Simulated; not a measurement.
## SnSe2: the effect of functional

The system is SnSe2.

```xyz
3
Lattice="3.8612 0.0000 0.0000 -1.9306 3.3439 0.0000 0.0000 0.0000 6.2167" Properties=species:S:1:pos:R:3 pbc="T T T"
Sn    0.0000    0.0000    0.0000
Se    1.9306    1.1146    4.6688
Se    0.0000    2.2292    1.5480
```

The cell isn't the ideal one: volume scaled by 1.04.

Alike in all runs:

| Item | Value |
| --- | --- |
| Program | unnamed code |
| Task | single point |
| Potentials or basis | all-electron LAPW, scalar-relativistic |
| Cutoff | 231 eV (chosen from the basis error) |
| Basis error allowed | 0.002 eV/atom |
| k mesh | 8 × 8 × 5 |
| Occupations | fermi-dirac, width 0.05 eV |
| Spin | no spin polarisation |

| functional | gap on the mesh (eV) | pressure (GPa) | largest force (eV/Å) |
| --- | --- | --- | --- |
| LDA | 0.62 | -1.8 | 0.12 |
| PBEsol | 0.69 | -0.2 | 0.23 |
| r2SCAN | ? | ? | ? |

Task: What does the run with functional r2SCAN give?

Result: gap on the mesh 1.03 eV; pressure 0.6 GPa; largest force 0.15 eV/Å.

Caveats: spin-orbit coupling is left out, which moves the levels of the heavy elements; an odd mesh through Γ misses points on the zone boundary, where band edges often lie; this functional lacks dispersion, which binds the layers, so the pressure and a relaxed spacing across them are unreliable (some runs).

Wall time of the runs with 3 atoms in the input: LDA single point, 12 s; r2SCAN single point, 15 s; PBEsol single point, 16 s. They ran on 2 threads of Arm Neoverse V1. Launch command of the longest: `dft run input.yaml --threads 2 --pin off --max-ram 6144MiB --backend cpu --events-out ev --progress --plain --runs-dir out`. Each time covers all that its run computed. The hosts were shared, and the program was a development build.
